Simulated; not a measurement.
A plane-wave DFT run (scalar-relativistic PAW potentials unless the input names others): input and command.

```yaml
crystal:
  lattice:
    - [2.4956753838, -4.2955992998, 0.00011229]
    - [2.4956753838, 4.2955992998, 0.00011229]
    - [-1.6804177143, 0.0, 5.0703704766]
  atoms:
    - { symbol: W, position: [0.0062365168, 0.669267296, 0.0089420899] }
    - { symbol: W, position: [0.3227572473, 0.3227572473, 0.984439999] }
    - { symbol: W, position: [0.669267296, 0.0062365168, 0.0089420899] }
    - { symbol: W, position: [0.5082584849, 0.5082584849, 0.5216989903] }
    - { symbol: "N", position: [0.9061126512, 0.9061126512, 0.750109422] }
    - { symbol: "N", position: [0.2551965122, 0.5881267861, 0.7474420936] }
    - { symbol: "N", position: [0.5881267861, 0.2551965122, 0.7474420936] }
    - { symbol: "N", position: [0.4194151026, 0.7355715495, 0.250254815] }
    - { symbol: "N", position: [0.0963948534, 0.0963948534, 0.2524735716] }
    - { symbol: "N", position: [0.7355715495, 0.4194151026, 0.250254815] }
basis:
  ecutwfc: 500
kpoints:
  mp_grid: { grid: [8, 7, 9] }
hamiltonian:
  xc: r2scan
scf:
  occupations: { method: gaussian, width: 0.1 }
  max_iter: 50
output:
  forces: true
  eigenvalues: true
  stress: true
```

```bash
dft run input.yaml --threads 2 --pin off --max-ram 5120MiB --backend cpu --events-out ev --progress --plain --runs-dir out
```

Abridged log:
```
Warning: crystal.symmetry: narrowed to the stabiliser of the k-point mesh — unitary ops 2 → 1; excluded 1 operation that carries a point of the 8×7×9 mesh (shift [0, 0, 0]) off the mesh (the run samples exactly the mesh kpoints.mp_grid names, as under crystal.symmetry.detect: false, and its converged state has the mesh's symmetry, not the crystal's; ε∞, the Born charges and the force constants of a linear response (`dielectric:` by the response, `phonons.method: dfpt`) are averaged over those of the crystal's operations that the state keeps within a tolerance, where `mesh_tensors`, `unaveraged ...
Pseudopotentials: kind: paw
Pseudopotential: W, paw, valence charge 14, recommended cutoff 500 eV (meta_gga)
Pseudopotential: N, paw, valence charge 5, recommended cutoff 500 eV (meta_gga)
Functional definition: r2SCAN
Crystal: 10 atoms, lattice volume = 108.715 Å³
Basis set: ecut = 500 eV, 2737 PW (Γ), exchange–correlation on 160×160×160 points (64 copies of the dense FFT grid, shifted against one another)
Bands: 53, of which v1, the nominal top of the filled ones, is band 43 counted from 1 (42 counted from 0)
Symmetry: 1 space group operations
k-points: 253 of 504 (time reversal used)
Initial density: superposition of atomic densities (neutral atoms: chi_scale 0, normalization atom), corrected by the library's trained network
Initial wavefunctions: pseudopotential atomic-orbital guess
Functional: x = r2scan, c = r2scan; τ floored in thin density (d = 2e-4 eV/Å³)
SCF iter   1: F=—  HF=-43903.463348 eV  |F-HF|=—  |Δ(HF+E_count)|=         —  Δρ=1.91e-2  dr2=7.29e-1  dr2_τ=8.66e-1  ethr=1.77e-3  ⟨swp⟩=7.0  Hψ=56059  notcnv=0  defer=2
SCF iter   2: F=—  HF=-43903.674887 eV  |F-HF|=—  |Δ(HF+E_count)|=   2.12e-1  Δρ=9.21e-3  dr2=9.17e-2  dr2_τ=1.77e-2  ethr=8.48e-4  ⟨swp⟩=3.0  Hψ=26742  notcnv=0  defer=887
SCF iter   3: F=—  HF=-43903.686805 eV  |F-HF|=—  |Δ(HF+E_count)|=   1.19e-2  Δρ=3.70e-3  dr2=9.85e-3  dr2_τ=2.39e-3  ethr=1.07e-4  ⟨swp⟩=2.0  Hψ=17929  notcnv=0  defer=887
SCF iter   4: F=—  HF=-43903.689059 eV  |F-HF|=—  |Δ(HF+E_count)|=   2.25e-3  Δρ=1.50e-3  dr2=2.82e-3  dr2_τ=5.47e-4  ethr=1.15e-5  ⟨swp⟩=2.0  Hψ=19340  notcnv=0  defer=887
SCF iter   5: F=—  HF=-43903.689209 eV  |F-HF|=—  |Δ(HF+E_count)|=   1.50e-4  Δρ=3.88e-4  dr2=2.47e-4  dr2_τ=8.90e-6  ethr=3.28e-6  ⟨swp⟩=2.0  Hψ=18262  notcnv=0  defer=887
SCF iter   6: F=—  HF=-43903.689243 eV  |F-HF|=—  |Δ(HF+E_count)|=   3.38e-5  Δρ=1.48e-4  dr2=2.87e-5  dr2_τ=3.31e-6  ethr=2.88e-7  ⟨swp⟩=2.0  Hψ=20283  notcnv=0  defer=887
SCF iter   7: F=—  HF=-43903.689255 eV  |F-HF|=—  |Δ(HF+E_count)|=   1.26e-5  Δρ=6.56e-5  dr2=7.58e-6  dr2_τ=6.36e-7  ethr=3.34e-8  ⟨swp⟩=2.0  Hψ=19475  notcnv=0  defer=887
SCF iter   8: F=—  HF=-43903.689255 eV  |F-HF|=—  |Δ(HF+E_count)|=   9.42e-8  Δρ=2.13e-5  dr2=6.48e-7  dr2_τ=7.86e-8  ethr=8.81e-9  ⟨swp⟩=2.0  Hψ=19340  notcnv=0  defer=887
SCF iter   9: F=—  HF=-43903.689255 eV  |F-HF|=—  |Δ(HF+E_count)|=   6.10e-9  Δρ=9.25e-6  dr2=1.23e-7  dr2_τ=8.33e-9  ethr=1.16e-10  ⟨swp⟩=12.3  Hψ=66685  notcnv=0
SCF iter  10: F=-43903.689255 eV  HF=-43903.689255 eV  |F-HF|=6.42e-9  |Δ(HF+E_count)|=   2.05e-9  Δρ=2.23e-6  dr2=1.05e-8  dr2_τ=2.05e-9  ethr=1.16e-10  ⟨swp⟩=5.0  Hψ=45637  notcnv=0
SCF 1 converged in 10 iterations: F = -43903.689255 eV  dr2 = 1.05e-8
SCF converged after 10 iterations
Free energy (F): -43903.689255 eV
Harris-Foulkes:  -43903.689255 eV  (|F-HF|=6.42e-9)
Internal energy: -43903.688378 eV  (E = F + TS)
E sigma→0 (E₀):  -43903.688816 eV
Entropy (-TS):   -0.000878 eV (-0.088 meV/atom)
Fermi energy:    16.833242 eV
--- Forces (eV/Å), atoms counted from 1 ---
  atom   1  W      0.00308982    -0.00007517    -0.00220911
  atom   2  W     -0.00779901    -0.00070540     0.00231453
  atom   3  W      0.00416076    -0.00074224    -0.00212892
  atom   4  W      0.00167917     0.00047304    -0.00349795
  atom   5  N      0.00654171     0.00006805     0.00304627
  atom   6  N     -0.00354282    -0.00230625     0.00118125
  atom   7  N     -0.00309803     0.00346097     0.00167733
  atom   8  N      0.00028598    -0.00014663    -0.00005875
  atom   9  N     -0.00169161     0.00014552     0.00054576
  atom  10  N      0.00036704    -0.00017189    -0.00079610
--- Stress (GPa, compression-positive) ---
        0.015791      -0.004730      -0.010090
       -0.004730      -0.007599       0.000132
       -0.010091       0.000132      -0.015143
  P = ⅓ Tr σ = -0.0023 GPa (-0.023 kbar)
```

One setting here is unusual or wrong in general: a mesh that breaks the symmetry (kpoints.mp_grid.grid: [8, 8, 8] → [8, 7, 9]). For this cell it did little harm to the result: the run converged in 10 SCF iterations with an energy at zero smearing 0.03 meV/atom below the reference's, pressure 0.00 GPa, largest force 0.008 eV/Å, no gap on the mesh. The program drops the symmetry operations that the mesh breaks, which leaves more k-points to solve, 253 here. A reference run on usual settings, whose relaxation ended at this geometry, converged, and the end of its own relaxation has pressure 0.00 GPa, largest force 0.003 eV/Å, no gap on the mesh.

The run took 2.8 min on 2 threads of Arm Neoverse V2, on a shared host, peak memory 1.5 GiB.